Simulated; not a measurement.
The system is YbNi2.

```
CELL_PARAMETERS angstrom
0.00000 3.54950 3.54950
3.54950 0.00000 3.54950
3.54950 3.54950 0.00000
ATOMIC_POSITIONS crystal
Yb 0.75000 0.75000 0.75000
Yb 0.50000 0.50000 0.50000
Ni 0.12500 0.62500 0.12500
Ni 0.12500 0.12500 0.62500
Ni 0.62500 0.12500 0.12500
Ni 0.12500 0.12500 0.12500
```

```yaml
Program: an electronic-structure code
Task: relaxation of cell and atoms
Functional: revPBE
Potentials_or_basis: built-in PAW
Cutoff: "420 eV (not typed: the program's choice for these potentials)"
k_mesh: 7 × 7 × 7
Occupations: fermi-dirac, width 0.05 eV
Spin: collinear spin, ferromagnetic start
Starting_moments: "[1.0, 1.0, 1.0, 1.0, 1.0, 1.0] μB"
```

At the start: volume 14.91 Å³/atom.

Task: How do energy, volume and symmetry change on relaxing?

Result: It ends after 4 steps and the volume is 15.60 Å³/atom (+4.7 %); space group Fd-3m (No. 227, to 0.05 Å); moment 0.50 μB per cell.

The path:
| step | energy change (eV) | largest force (eV/Å) | volume (Å³) |
| --- | --- | --- | --- |
| 1 | 0.0000 | 0.0000 | 89.44 |
| 2 | -0.0608 | 0.0000 | 93.16 |
| 3 | -0.0615 | 0.0000 | 93.61 |
| 4 | -0.0625 | 0.0000 | 93.61 |

Final structure:
```
CELL_PARAMETERS angstrom
0.00000 3.60385 3.60385
3.60385 0.00000 3.60385
3.60385 3.60385 0.00000
ATOMIC_POSITIONS crystal
Yb 0.75000 0.75000 0.75000
Yb 0.50000 0.50000 0.50000
Ni 0.12500 0.62500 0.12500
Ni 0.12500 0.12500 0.62500
Ni 0.62500 0.12500 0.12500
Ni 0.12500 0.12500 0.12500
```

Caveat: the plane-wave basis is chosen anew once the cell has moved, so the energies of steps on either side of that aren't comparable; without U or exact exchange the f levels are misplaced, which can close gaps and shift moments and volumes; the PAW data sets come from PBE, with cores solved anew for the run's functional, which leaves a small shift of forces and pressure; the starting moments weren't kept.

The revPBE cell relaxation behind this (6 atoms in its input) took 3.2 min (wall time) on 2 threads of Intel Xeon at 2.5 GHz (Skylake/Cascade Lake), with a peak memory of 0.62 GiB. The command was `dft run input.yaml --threads 2 --pin off --max-ram 5632MiB --backend cpu --events-out ev --progress --plain --runs-dir out`. The host was shared, and the program was a development build.
